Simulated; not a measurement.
## Al$_{2}$Ru as a strained film

Theory: DFT PBEsol, scalar-relativistic, plane waves, PAW. (420 eV cutoff, 12×12×4 k-mesh, Gaussian smearing of 0.10 eV, no spin polarisation)

The relaxed crystal:

```
CELL_PARAMETERS angstrom
3.12136 0.00000 0.00000
0.00000 3.12136 0.00000
0.00000 0.00000 8.42310
ATOMIC_POSITIONS crystal
Al 0.50000 0.50000 0.15908
Al 0.00000 0.00000 0.34092
Al 0.00000 0.00000 0.65908
Al 0.50000 0.50000 0.84092
Ru 0.00000 0.00000 0.00000
Ru 0.50000 0.50000 0.50000
```

The a-b plane is strained alike in both directions, as on a substrate, while c and the atoms relax within the symmetry that the strain leaves. Stress is positive in compression; energies are free energies at the smearing used, per atom. In a metal the modulus and the response of c depend on the k mesh and the smearing, and in simple metals such as Al they can be off by tens of per cent.

| strain (%) | c (Å) | σ in plane (GPa) | ΔE (meV/atom) |
| --- | --- | --- | --- |
| -3.0 | 8.6605 | 10.81 | 26.90 |
| -2.0 | 8.5738 | 7.03 | 11.75 |
| -1.0 | 8.4947 | 3.42 | 2.88 |
| +0.0 | 8.4231 | 0.00 | 0.00 |
| +1.0 | 8.3555 | -3.16 | 2.74 |
| +2.0 | 8.2930 | -6.07 | 10.68 |
| +3.0 | 8.2366 | -8.83 | 23.48 |

Get the biaxial modulus twice, from the stresses and from the energies of the innermost pair.

From stress: M = −Δσ/Δε = (3.42 − (-3.16)) / 0.020 = 329 GPa. Two in-plane directions each store σε/2, so the energy density is Mε²: M = (mean ΔE)/(V ε²) = 2.81 meV / (13.678 Å³ × 0.010²) × 0.16022 GPa Å³/meV = 329 GPa. The two agree.

How well does Mε², with M from the stresses, predict the outermost points?

25.3 meV predicted against 26.9 computed at -3.0 %; 25.3 meV predicted against 23.5 computed at +3.0 %. Compression costs more than stretching, the usual sign of bonds that stiffen as they shorten.

How does c respond, and up to what thickness can a film with 1 % or 2 % misfit stay coherent on a thick substrate?

c answers with ε_c = −0.83 ε. In an isotropic solid that ratio is 2ν/(1 − ν), so ν = r/(2 + r) = 0.29. A film of thickness h stores Mε²h per area, 32.9 mJ/m² per nm at 1 %. The Matthews–Blakeslee balance for pure edge misfit dislocations, h = b/(8πf(1 + ν)) × (ln(h/b) + 1), with b taken as the in-plane vector a = 3.12 Å, solved by iteration, gives 3.2 nm at f = 1 % and 1.1 nm at 2 %. This is an isotropic estimate in which the moduli cancel; the real Burgers vector, glide system, anisotropy and slow kinetics can shift it by a factor of a few, mostly upward.

The biaxial modulus of 329 GPa is far above that of elemental aluminium, which suggests directional bonding between Ru 4d and Al sp states rather than a simple metallic response. In-plane stress grows more slowly with each step from compression to tension, and c contracts by less each time. This is the anharmonicity expected when short-range repulsion stiffens compressed bonds and stretched ones lose overlap. The contraction of c probably lets the inclined Ru–Al contacts recover part of their length, but it doesn't compensate fully, so the cell volume still rises under tension.

In a tetragonal crystal, the c response measures the elastic ratio C13/C33, so the value of 0.29 is an effective number for this film orientation and not a general Poisson ratio. Al₂Ru is known to crystallise in the orthorhombic TiSi₂ type, whereas the cell here is of the tetragonal MoSi₂ type; the strain energies are measured within that structure and don't show whether a substrate could stabilise it against the orthorhombic phase.

Wall times with 6 atoms in the input, where recorded: PBEsol single point, 11 s on one thread of Intel Xeon Platinum 8259CL (Skylake/Cascade Lake); PBEsol cell relaxation (6 runs), 42 to 58 s each on one thread of Arm Neoverse V2. Launch command: `dft run input.yaml --threads 1 --pin off --max-ram 2560MiB --backend cpu --events-out ev --progress --plain --runs-dir out`. The times give a sense of scale, and aren't a controlled comparison. The hosts were shared, and the program was a development build.
